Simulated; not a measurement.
# HfS₂ with one F guest: a line through a two-coordinate scan, part 2 of 3

Aim: follow the energy of HfS₂ with one F guest (13 atoms in the cell, cell charge −1) along one coordinate, place of F13 along a2, with the other held at place of F13 along a1 = 0.333.

DFT PBE+D3(BJ), scalar-relativistic, plane waves, PAW.

### 8 Point (4/12, 5/12) of the map's two axes

Input file input.yaml:

```yaml
crystal:
  lattice:
    - [-3.6063452515, 0.0, 5.7701083843]
    - [-3.6063452515, 0.0, -5.7701083843]
    - [3.6063452515, -6.2463732052, 0.0]
  atoms:
    - { symbol: Hf, position: [0.0, 0.0, 0.5] }
    - { symbol: Hf, position: [0.0, 0.0, 1.0] }
    - { symbol: Hf, position: [0.5, 0.5, 0.5] }
    - { symbol: Hf, position: [0.5, 0.5, 1.0] }
    - { symbol: S, position: [0.5404901793, 0.792843154, 0.3333333333] }
    - { symbol: S, position: [0.5404901793, 0.792843154, 0.8333333333] }
    - { symbol: S, position: [0.0404901793, 0.292843154, 0.3333333333] }
    - { symbol: S, position: [0.0404901793, 0.292843154, 0.8333333333] }
    - { symbol: S, position: [0.4595098207, 0.207156846, 0.1666666667] }
    - { symbol: S, position: [0.4595098207, 0.207156846, 0.6666666667] }
    - { symbol: S, position: [0.9595098207, 0.707156846, 0.1666666667] }
    - { symbol: S, position: [0.9595098207, 0.707156846, 0.6666666667] }
    - { symbol: F, position: [0.3333333333, 0.0, 0.875] }
total_charge: -1
basis:
  ecutwfc: 420
kpoints:
  mp_grid: { grid: [4, 4, 4] }
hamiltonian:
  xc: pbe
  dispersion: d3bj
scf:
  occupations: { method: gaussian, width: 0.05 }
output:
  forces: true
  stress: true
  eigenvalues: true
  write_density: true
  write_potential: true
  elf: true
  volumetric_format: npy
```

Command:

```sh
> dft run input.yaml --threads 4 --pin off --max-ram 8192MiB --backend cpu --events-out ev --progress --plain --runs-dir out
```

Output:

```text
Warning: RAYON_NUM_THREADS=4 ignored (pool sized by the plan → 4); use --threads N
Engine: dft, x86_64-unknown-linux-gnu
Pseudopotentials: kind: paw
Pseudopotential: Hf, paw, valence charge 26, recommended cutoff 420 eV (normal), Hf.paw
Pseudopotential: S, paw, valence charge 6, recommended cutoff 420 eV (normal), S.paw
Pseudopotential: F, paw, valence charge 7, recommended cutoff 420 eV (normal), F.paw
Functional definition: PBE
  parameter kappa = 0.804
  parameter beta = 0.06672455060314922
  exchange = pbe_x(kappa = kappa, mu = beta*pi^2/3)
  correlation = pbe_c(beta = beta)
Crystal: 13 atoms, lattice volume = 259.962 Å³
Basis set: ecut = 420 eV, 5055 PW (Γ), exchange–correlation on 96×96×100 points (8 copies of the dense FFT grid, shifted against one another)
Bands: 96, of which v1, the nominal top of the filled ones, is band 80 counted from 1 (79 counted from 0)
Symmetry: 1 space group operations
Space group: P1 (ITA 1), of the structure as read, at distance tolerance 6.4e-5 Å
k-points: 36 of 64 (time reversal used)
Non-local potential: Hf, projectors of the file, l = 0: 3, l = 1: 2, l = 2: 2, l = 3: 3
Non-local potential: S, projectors of the file, l = 0: 2, l = 1: 2, l = 2: 2
Non-local potential: F, projectors of the file, l = 0: 2, l = 1: 2, l = 2: 1
PAW form: soft (Blöchl's): semilocal exchange-correlation on the pseudo side does not see the compensation charge
PAW one-centre angular grid: Hf, 590 points (default); XC on 64 Gauss nodes
PAW one-centre angular grid: S, 110 points (default); XC on 64 Gauss nodes
PAW one-centre angular grid: F, 110 points (default); XC on 64 Gauss nodes
Initial density: superposition of atomic densities (neutral atoms scaled as one to the charged cell's electrons: chi_scale 0, normalization atom), corrected by the library's trained network
Initial wavefunctions: pseudopotential atomic-orbital guess
Functional: x = pbe(κ = 0.804, μ = 0.2195149727645171), c = pbe(β = 0.06672455060314922)
SCF iter   1: F=—  HF=-70919.439322 eV  |F-HF|=—  |Δ(HF+E_count)|=         —  Δρ=3.46e-2  dr2=7.16e0  ethr=1.77e-3  ⟨swp⟩=6.0  Hψ=12338  notcnv=0  defer=11
preconditioner: auto → Resta (q_TF=auto, 2.516 Å⁻¹)  ε∞=6.2  [insulator: Δε(μ)=0.456 eV  Ē_g=11.372 eV  σ=0.050 eV  W_gap=1.00  n_scr=70 (ndim 8)  ℏωp=26.1 eV  f_vac=0.049  D(μ)=0.00/eV (n_scr^D=0)  ε∞_Penn≈6.2]
SCF iter   2: F=—  HF=-70917.855047 eV  |F-HF|=—  |Δ(HF+E_count)|=    1.58e0  Δρ=1.25e-2  dr2=4.67e-1  ethr=1.77e-3  ⟨swp⟩=3.0  Hψ=7046  notcnv=0  defer=385
preconditioner: auto → LDOS  [metal: Δε(μ)=0.031 eV  Ē_g=11.718 eV  σ=0.050 eV  W_gap=0.34  n_scr=70 (ndim 8)  ℏωp=26.1 eV  f_vac=0.053  D(μ)=2.28/eV (n_scr^D=12)  β→1.0]
SCF iter   3: F=—  HF=-70917.696116 eV  |F-HF|=—  |Δ(HF+E_count)|=   1.59e-1  Δρ=4.43e-3  dr2=7.49e-2  ethr=2.92e-4  ⟨swp⟩=3.0  Hψ=7230  notcnv=0  defer=379
SCF iter   4: F=—  HF=-70917.648461 eV  |F-HF|=—  |Δ(HF+E_count)|=   4.77e-2  Δρ=3.08e-3  dr2=1.81e-2  ethr=4.68e-5  ⟨swp⟩=2.0  Hψ=6154  notcnv=0  defer=379
SCF iter   5: F=—  HF=-70917.651768 eV  |F-HF|=—  |Δ(HF+E_count)|=   3.31e-3  Δρ=1.37e-3  dr2=6.09e-3  ethr=1.13e-5  ⟨swp⟩=2.0  Hψ=5273  notcnv=0  defer=379
SCF iter   6: F=—  HF=-70917.652037 eV  |F-HF|=—  |Δ(HF+E_count)|=   2.68e-4  Δρ=5.24e-4  dr2=1.14e-3  ethr=3.80e-6  ⟨swp⟩=2.0  Hψ=5923  notcnv=0  defer=379
SCF iter   7: F=—  HF=-70917.651857 eV  |F-HF|=—  |Δ(HF+E_count)|=   1.80e-4  Δρ=3.18e-4  dr2=2.43e-4  ethr=7.14e-7  ⟨swp⟩=2.0  Hψ=5118  notcnv=0  defer=379
SCF iter   8: F=—  HF=-70917.651840 eV  |F-HF|=—  |Δ(HF+E_count)|=   1.72e-5  Δρ=1.89e-4  dr2=9.25e-5  ethr=1.52e-7  ⟨swp⟩=2.0  Hψ=4051  notcnv=0  defer=379
SCF iter   9: F=—  HF=-70917.651628 eV  |F-HF|=—  |Δ(HF+E_count)|=   2.12e-4  Δρ=5.24e-5  dr2=1.08e-5  ethr=5.78e-8  ⟨swp⟩=2.0  Hψ=5761  notcnv=0  defer=379
SCF iter  10: F=—  HF=-70917.651627 eV  |F-HF|=—  |Δ(HF+E_count)|=   1.18e-6  Δρ=1.36e-5  dr2=5.53e-7  ethr=6.74e-9  ⟨swp⟩=2.0  Hψ=5502  notcnv=0  defer=379
SCF iter  11: F=-70917.651627 eV  HF=-70917.651627 eV  |F-HF|=2.19e-8  |Δ(HF+E_count)|=   1.51e-8  Δρ=5.46e-6  dr2=4.48e-8  ethr=6.25e-11  ⟨swp⟩=15.8  Hψ=28079  notcnv=0
SCF 1 converged in 11 iterations: F = -70917.651627 eV  dr2 = 4.48e-8
SCF converged after 11 iterations
Free energy (F): -70917.651627 eV
Harris-Foulkes:  -70917.651627 eV  (|F-HF|=2.19e-8)
Internal energy: -70917.648456 eV  (E = F + TS)
E sigma→0 (E₀):  -70917.650041 eV
Entropy (-TS):   -0.003172 eV (-0.244 meV/atom)
Fermi energy:    10.991970 eV
--- Per-component energies (eV) ---
  E_band       = -685.960420
  E_kinetic    = 2777.555630
  E_local      = -32129.669301  (includes V_loc(G=0)·N_el)
  E_nonlocal   = -4670.474364
  E_hartree    = 14816.698131
  E_xc         = -2071.310826
  E_vxc        = -1885.491792  (∫ρ·V_xc dr)
  E_paw        = -32713.271276  (= ΣΔE_a)
  E_vpaw       = 5588.724213  (= ΣTr[D̂ρ^β])
  E_aug_tail   = 0.002072  (compensation charges beyond the density's cutoff)
  E_ewald      = -16922.924063
  E_disp       = -4.254460  (pairwise vdW)
  E_smearing   = -0.003172  (= −TS)
  E_closure    = -0.000000  (closes the sum)
  E_deformation_potential = -16.851610  (in the stress; not in F)
  Σ components = -70917.651627   (vs F -70917.651627, Δ=0.00e0)
--- Forces (eV/Å), atoms counted from 1 ---
  atom   1  Hf     0.19056704     0.00513004     0.12654171
  atom   2  Hf    -0.10342283     0.20699606     0.19602050
  atom   3  Hf    -0.04349784    -0.16811114     0.09145262
  atom   4  Hf    -0.02724271    -0.20400052    -0.02386294
  atom   5  S     -0.21738459     0.08161724    -0.18842057
  atom   6  S     -0.07572241    -0.09570663     1.27521862
  atom   7  S      0.23820717     0.06371644    -0.14954898
  atom   8  S      0.01253304    -0.00170042    -0.01852402
  atom   9  S     -0.76189977    -4.36277754    -1.16333313
  atom  10  S     -1.43308162     1.18816330    -0.43114337
  atom  11  S     -0.01217526    -0.04962100     0.04850563
  atom  12  S      2.22066571     2.32344825    -0.79843331
  atom  13  F      0.01243089     1.01276086     1.03530331
  max |Σ_I F_I| component: 2.24e-4 eV/Å
--- Stress (GPa, compression-positive) ---
        2.497668       1.909882      -0.228407
        1.909882       7.103787       0.990152
       -0.228408       0.990152       1.906677
  P = ⅓ Tr σ = 3.8360 GPa (38.360 kbar)
--- Band table (eV; the first three rows and the last of 36) ---
  k-point 0: bands = ["-52.1186", "-52.1018", "-52.0490", "-51.6204", "-20.9207", "-20.8422", "-20.8139", "-20.8000", "-20.7701", "-20.7261", "-20.7222", "-20.7024", "-20.6772", "-20.3345", "-20.3260", "-20.2586", "-13.0354", "-3.2809", "-2.3550", "-2.2518", "-2.2088", "-2.1826", "-2.1548", "-2.1089", "-2.0880", "-2.0550", "-2.0503", "-2.0438", "-2.0429", "-2.0377", "-2.0336", "-2.0309", "-2.0249", "-2.0211", "-2.0162", "-1.9998", "-1.9927", "-1.9857", "-1.9832", "-1.9731", "-1.9716", "-1.9661", "-1.7257", "-1.6452", "-1.6282", "-1.5611", "-1.5544", "-1.5390", "-1.5329", "-1.4767", "-1.4009", "-1.2600", "-1.1772", "4.0274", "4.1729", "4.3792", "4.7969", "5.0052", "5.2873", "5.7102", "6.4665", "6.5865", "7.0359", "7.0493", "7.1844", "7.2173", "7.2498", "7.3560", "7.7985", "7.9231", "7.9915", "8.3188", "8.7444", "8.9758", "8.9950", "9.3931", "9.5155", "9.7994", "9.9514", "10.8812", "11.0026", "11.0402", "11.2472", "11.9153", "12.0264", "12.5825", "13.9288", "13.9811", "14.0120", "14.1501", "14.1953", "14.2709", "15.1400", "15.2653", "15.3441", "15.4606"]
  k-point 1: bands = ["-52.1184", "-52.1019", "-52.0491", "-51.6205", "-20.8975", "-20.8269", "-20.8126", "-20.7966", "-20.7725", "-20.7423", "-20.7244", "-20.7161", "-20.6759", "-20.3374", "-20.3339", "-20.2604", "-13.0351", "-3.1424", "-2.4535", "-2.2536", "-2.2008", "-2.1821", "-2.1646", "-2.1272", "-2.0874", "-2.0549", "-2.0494", "-2.0421", "-2.0405", "-2.0373", "-2.0337", "-2.0257", "-2.0182", "-2.0110", "-1.9967", "-1.9857", "-1.9840", "-1.9752", "-1.9729", "-1.9669", "-1.9386", "-1.9249", "-1.7487", "-1.6645", "-1.6194", "-1.5613", "-1.5551", "-1.5499", "-1.5380", "-1.5323", "-1.4403", "-1.3356", "-1.2323", "3.9636", "4.1954", "4.5487", "5.1127", "5.2024", "5.7010", "5.7979", "6.2580", "6.4930", "6.8354", "7.0090", "7.1318", "7.1846", "7.2574", "7.4537", "7.5716", "7.9015", "7.9493", "8.2988", "8.4509", "8.5649", "8.7471", "9.0786", "9.2337", "9.7105", "9.9464", "10.8257", "11.1280", "11.4414", "11.6832", "11.8601", "12.4082", "12.8508", "13.5190", "13.6113", "13.8048", "13.9793", "14.0163", "14.1750", "14.9149", "15.1741", "15.4081", "15.6939"]
  k-point 2: bands = ["-52.1183", "-52.1020", "-52.0491", "-51.6205", "-20.8574", "-20.8290", "-20.8027", "-20.7935", "-20.7691", "-20.7683", "-20.7383", "-20.7217", "-20.6746", "-20.3429", "-20.3397", "-20.2620", "-13.0347", "-2.8847", "-2.6756", "-2.2584", "-2.2037", "-2.1727", "-2.1650", "-2.1343", "-2.0827", "-2.0546", "-2.0485", "-2.0410", "-2.0403", "-2.0369", "-2.0350", "-2.0263", "-2.0178", "-2.0016", "-1.9912", "-1.9840", "-1.9773", "-1.9731", "-1.9682", "-1.9544", "-1.9271", "-1.7964", "-1.7535", "-1.7377", "-1.6671", "-1.5616", "-1.5554", "-1.5422", "-1.5354", "-1.5262", "-1.4601", "-1.4119", "-1.3272", "3.8488", "4.3234", "4.6908", "5.5100", "5.6210", "5.8588", "5.9444", "6.3544", "6.5218", "6.7138", "6.8577", "7.0194", "7.1529", "7.2407", "7.2817", "7.3638", "7.3959", "7.8557", "7.8799", "8.2858", "8.4276", "8.7454", "8.9590", "9.2142", "9.4183", "10.0000", "10.8158", "11.3721", "11.5615", "12.3658", "12.4197", "12.5809", "12.7805", "13.0636", "13.2272", "13.3735", "13.4551", "13.9809", "14.1690", "15.2411", "15.2769", "15.4282", "15.4395"]
  k-point 35: bands = ["-52.1183", "-52.1020", "-52.0491", "-51.6205", "-20.8575", "-20.8290", "-20.8028", "-20.7938", "-20.7692", "-20.7683", "-20.7383", "-20.7217", "-20.6745", "-20.3429", "-20.3397", "-20.2620", "-13.0321", "-2.6682", "-2.5347", "-2.3473", "-2.3269", "-2.2113", "-2.1666", "-2.1190", "-2.1044", "-2.0547", "-2.0486", "-2.0418", "-2.0404", "-2.0375", "-2.0353", "-2.0264", "-2.0178", "-2.0023", "-1.9894", "-1.9838", "-1.9770", "-1.9733", "-1.9671", "-1.9338", "-1.9245", "-1.8612", "-1.8153", "-1.7776", "-1.6515", "-1.5626", "-1.5559", "-1.5445", "-1.5364", "-1.5304", "-1.4755", "-1.4572", "-1.3639", "3.8519", "4.5764", "4.6831", "5.7572", "5.8593", "5.9207", "6.0175", "6.3203", "6.3704", "6.4781", "6.7991", "7.0787", "7.2267", "7.2640", "7.3206", "7.4106", "7.5295", "7.6837", "7.9598", "8.1922", "8.2624", "8.5209", "8.7488", "8.8104", "9.4003", "10.0511", "10.8924", "11.3358", "11.5125", "12.3293", "12.4273", "13.0871", "13.1021", "13.1727", "13.3466", "13.6190", "13.8251", "13.8933", "14.0860", "14.8961", "14.9219", "15.0307", "15.3356"]
```

Run time: 12 s. Hardware: 4 threads of AMD EPYC 9R45 (Zen 5), shared host; peak memory 1.2 GiB.

Density in a lattice plane of the grid's cell (edges 6.80 and 7.21 Å, at 1.000 of the third edge), which holds Hf and F.

Ten even steps from '0' (0.03 e/Å³) to '9' (35.47 e/Å³):
```
5200000000000000000014
1000001221000000000001
0000001320000000000000
0000000000000000000000
0000000000000000000000
0000000000000000000000
0000000000000000000000
1100000000000000000000
5410000000000000000003
9610000000000000000016
5300000000000000000014
1000000000000000000001
0000000000000000000000
0000000000000000000000
0000000000000000000000
0000000000000000000000
0000000000000000000000
1100000000000000000000
5410000000000000000002
9620000000000000000026
```
Columns run along the first of these edges and rows up along the second, over one cell in 22 and 20 even steps from the bottom left corner. Atoms in the plane (fractional): Hf at (0.00, 0.50), Hf at (0.00, 0.00), F at (0.33, 0.88).

ELF in the same plane.

Ten even steps from ' ' (0.01) to '@' (0.84):
```
@@@@**..  ::**%%@@%%**....**@@@@%%++..==@@@@
##++..  ::##@@####@@##..::##@@@@%%==..::**%%
....    --%%@@##%%@@++  ::##%%%%**--..  ..::
........::##@@@@@@**..  ..==++==::..........
::::......::++++--..      ......    ..::::::
......          ......              ..::::::
......    ..==**####**--            ......  
##%%**::..==%%@@@@@@##--          ....  ..++
@@@@@@==..++%%@@@@%%++..  ..::----::....**@@
@@@@@@--..==######==..  ..==######==..==@@@@
@@@@**....::----::..  ..==%%@@@@%%++..==@@@@
##++..  ....          --##@@@@@@%%==..::**%%
..  ......            --**%%%%%%**--..  ....
..::::::..            ..--++++==::..........
::::::::..    ......      ....      ..::::::
............::==**++--..            ..::::..
..::..  ..--**%%%%%%**::            ........
##%%**::..++%%%%##**==..        ......  ..++
@@@@@@==..==++==--::..      ::----::....**@@
%%@@@@==......::==--::    --######==..==@@@@
```
Columns run along the first of these edges and rows up along the second, over one cell in 22 and 20 even steps from the bottom left corner. Atoms in the plane (fractional): Hf at (0.00, 0.50), Hf at (0.00, 0.00), F at (0.33, 0.88).

Both are smooth fields of the valence electrons: close to the nuclei they are not physical.

The highest ELF values outside the cores: 0.94 beside S, off the lines to its neighbours, 0.9 Å from S; 0.89 on the S–Hf line, 0.9 Å from S; 0.82 beside F, off the lines to its neighbours, 0.5 Å from F.

### 9 The run at (4/12, 6/12) of the map's two axes

Changes to input.yaml since step 8:

```diff
@@ -18,3 +18,3 @@
     - { symbol: S, position: [0.9595098207, 0.707156846, 0.6666666667] }
-    - { symbol: F, position: [0.3333333333, 0.0, 0.875] }
+    - { symbol: F, position: [0.3333333333, 0.0, 0.9166666667] }
 total_charge: -1
```

Command:

```sh
> dft run input.yaml --threads 4 --pin off --max-ram 8192MiB --backend cpu --events-out ev --progress --plain --runs-dir out
```

Output, shortened:

```text
Warning: RAYON_NUM_THREADS=4 ignored (pool sized by the plan → 4); use --threads N
[...]
[... 5 set-up lines as earlier in the session ...]
[...]
Crystal: 13 atoms, lattice volume = 259.962 Å³
[...]
  atom   5  S     -0.18752415     0.05897869    -0.27335833
  atom   6  S     -0.28743966     0.23965376     1.21243310
  atom   7  S      0.12177866     0.03675418    -0.15670005
  atom   8  S      0.04636763    -0.05473114    -0.01139118
[...]
--- Stress (GPa, compression-positive) ---
        0.969114       3.443919      -0.043636
        3.443918       7.148241       1.880937
       -0.043636       1.880937       3.254270
  P = ⅓ Tr σ = 3.7905 GPa (37.905 kbar)
--- Band table (eV; the first three rows and the last of 36) ---
[...]
```

Wall time 13 s (4 threads of AMD EPYC 9R45 (Zen 5), shared host); peak memory 1.2 GiB.

### 10 Variant: mixing.algorithm broyden, mixing.beta 0.2, mixing.ndim 4

Changes to input.yaml since step 9:

```diff
@@ -29,9 +29,6 @@
   occupations: { method: gaussian, width: 0.05 }
+  mixing: { algorithm: broyden, beta: 0.2, ndim: 4 }
 output:
   forces: true
+  eigenvalues: true
   stress: true
-  eigenvalues: true
-  write_density: true
-  write_potential: true
-  elf: true
-  volumetric_format: npy
```

Command:

```sh
> dft run input.yaml --threads 4 --pin off --max-ram 8192MiB --backend cpu --events-out ev --progress --plain --runs-dir out
```

Output, shortened:

```text
Warning: RAYON_NUM_THREADS=4 ignored (pool sized by the plan → 4); use --threads N
[...]
[... 5 set-up lines as earlier in the session ...]
[...]
Crystal: 13 atoms, lattice volume = 259.962 Å³
[...]
  atom   5  S     -0.18751277     0.05906947    -0.27335635
  atom   6  S     -0.28732219     0.23962604     1.21244080
  atom   7  S      0.12174830     0.03673963    -0.15671139
  atom   8  S      0.04627367    -0.05477558    -0.01136365
[...]
--- Stress (GPa, compression-positive) ---
        0.967944       3.443894      -0.043861
        3.443895       7.147548       1.881327
       -0.043861       1.881327       3.253230
  P = ⅓ Tr σ = 3.7896 GPa (37.896 kbar)
--- Band table (eV; the first three rows and the last of 36) ---
[...]
```

Run time: 13 s. Hardware: 4 threads of AMD EPYC 9R45 (Zen 5), shared host; peak memory 1.2 GiB.

| run | ending | energy change | pressure (GPa) | gap (eV) | force (eV/Å) | cycles | time |
| --- | --- | --- | --- | --- | --- | --- | --- |
| step 9 | converged | 0 | 3.8 | 0.00 | 5.80 | 13 | 13 s |
| variant | converged | 0.0 meV/atom | 3.8 | 0.00 | 5.80 | 20 | 13 s |

With the changed mixing the energy agrees within 0.5 meV/atom.

### 11 Point (4/12, 7/12) of the map's two axes

Changes to input.yaml since step 9:

```diff
@@ -18,3 +18,3 @@
     - { symbol: S, position: [0.9595098207, 0.707156846, 0.6666666667] }
-    - { symbol: F, position: [0.3333333333, 0.0, 0.9166666667] }
+    - { symbol: F, position: [0.3333333333, 0.0, 0.9583333333] }
 total_charge: -1
```

Command:

```sh
> dft run input.yaml --threads 4 --pin off --max-ram 8192MiB --backend cpu --events-out ev --progress --plain --runs-dir out
```

Output, shortened:

```text
[...]
SCF converged after 15 iterations
Free energy (F): -70916.318571 eV
[...]
E sigma→0 (E₀):  -70916.313894 eV
Entropy (-TS):   -0.009354 eV (-0.720 meV/atom)
Fermi energy:    11.305379 eV
[...]
--- Forces (eV/Å), atoms counted from 1 ---
  atom   1  Hf     0.09163747     0.15162362     0.05551052
  atom   2  Hf     0.83150200     0.26102235    -0.93000218
  atom   3  Hf     0.33350645    -0.31720972    -0.29737107
[...]
  atom   5  S     -0.19705987     0.04200372    -0.34241754
  atom   6  S     -0.49455336     0.41599427     0.91452138
  atom   7  S      0.07838766    -0.00027043    -0.20894006
  atom   8  S      0.08610196    -0.06256583    -0.04782611
[...]
--- Stress (GPa, compression-positive) ---
        0.934669       5.170165       0.383658
        5.170164       8.923428       3.449234
        0.383658       3.449234       4.633558
  P = ⅓ Tr σ = 4.8306 GPa (48.306 kbar)
--- Band table (eV; the first three rows and the last of 36) ---
[...]
```

Wall time 15 s (4 threads of AMD EPYC 9R45 (Zen 5), shared host); peak memory 1.2 GiB.

### 12 Grid point (4/12, 8/12) of the map's two axes

Changes to input.yaml since step 11:

```diff
@@ -18,3 +18,3 @@
     - { symbol: S, position: [0.9595098207, 0.707156846, 0.6666666667] }
-    - { symbol: F, position: [0.3333333333, 0.0, 0.9583333333] }
+    - { symbol: F, position: [0.3333333333, 0.0, 1.0] }
 total_charge: -1
```

Command:

```sh
> dft run input.yaml --threads 4 --pin off --max-ram 8192MiB --backend cpu --events-out ev --progress --plain --runs-dir out
```

Output, shortened:

```text
[...]
SCF converged after 13 iterations
Free energy (F): -70913.935520 eV
[...]
E sigma→0 (E₀):  -70913.931440 eV
Entropy (-TS):   -0.008160 eV (-0.628 meV/atom)
Fermi energy:    11.381377 eV
[...]
--- Forces (eV/Å), atoms counted from 1 ---
  atom   1  Hf    -0.01314695     0.06115450     0.01668737
  atom   2  Hf     1.23605364     0.32068739    -1.68802306
  atom   3  Hf     0.50883530     0.06144328    -0.03633442
[...]
  atom   5  S     -0.24323248     0.02357097    -0.38608031
  atom   6  S     -0.58861822     0.34985377     0.50904750
  atom   7  S      0.09662637    -0.04360974    -0.29773054
  atom   8  S      0.09330731    -0.00852257    -0.11791425
[...]
--- Stress (GPa, compression-positive) ---
        3.982840       9.587578       2.547679
        9.587577      13.446459       6.419015
        2.547680       6.419014       6.816310
  P = ⅓ Tr σ = 8.0819 GPa (80.819 kbar)
--- Band table (eV; the first three rows and the last of 36) ---
[...]
```

It took 15 s on 4 threads of AMD EPYC 9R45 (Zen 5), shared host; peak memory 1.2 GiB.

(Part 2 of 3 ends here.)
